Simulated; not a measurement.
**SrIr2: do energies and stresses tell the same story?**

The calculation used DFT PBE, scalar-relativistic, plane waves, PAW.

Cutoff 420 eV; k points 8×8×8 on the computed 6-atom cell (Γ-centred); Gaussian smearing, width 0.10 eV; no spin polarisation.

Relaxed cell: Fd-3m, a = 7.746 Å, b = 7.746 Å, c = 7.746 Å, α = 90.00°, β = 90.00°, γ = 90.00°, 6 atoms in the primitive cell. Whether it is the stable form of this composition wasn't checked.

Energies at zero smearing and pressures from the stress tensor, at volumes with shape and atoms relaxed:
```
V (Å³/atom) E − E(first) (meV/atom) P (GPa)
     17.039                     0.00    25.65
     17.620                   -77.62    17.47
     18.201                  -128.04    10.61
     18.782                  -155.62     4.84
     19.363                  -164.00    -0.01
     19.943                  -156.26    -4.08
     20.524                  -134.99    -7.50
     21.299                   -89.31   -11.20
```

Task: Check P = −dE/dV between neighbouring volumes, and get the bulk modulus from the pressures alone.

Result: With 1 eV/Å³ = 160.2 GPa:
| middle V (Å³/atom) | −ΔE/ΔV (GPa) | mean P (GPa) |
| --- | --- | --- |
| 17.329 | 21.409 | 21.561 |
| 17.910 | 13.908 | 14.039 |
| 18.491 | 7.607 | 7.721 |
| 19.072 | 2.312 | 2.413 |
| 19.653 | -2.135 | -2.046 |
| 20.234 | -5.867 | -5.789 |
| 20.912 | -9.449 | -9.347 |

The two differ by 0.15 GPa at most. The mean of two end pressures misses the average over a step by about ΔV² P″/12, up to 0.12 GPa here; with that taken off 0.04 GPa remains. The stress is the derivative of the free energy, not of the energy at zero smearing, and with free energies 0.00 GPa remains. Around V = 19.363 Å³/atom, the two neighbours give B = −V ΔP/ΔV = 19.363 × 8.92 / 1.162 = 148.6 GPa, against B0 = 147.9 GPa from the Birch–Murnaghan fit of the energies.

Spin–orbit coupling is left out, which can shift energies with elements as heavy as these.

Cost: 9 runs of about 2.8 core-minutes in all, on Arm Neoverse V2 (shared hosts).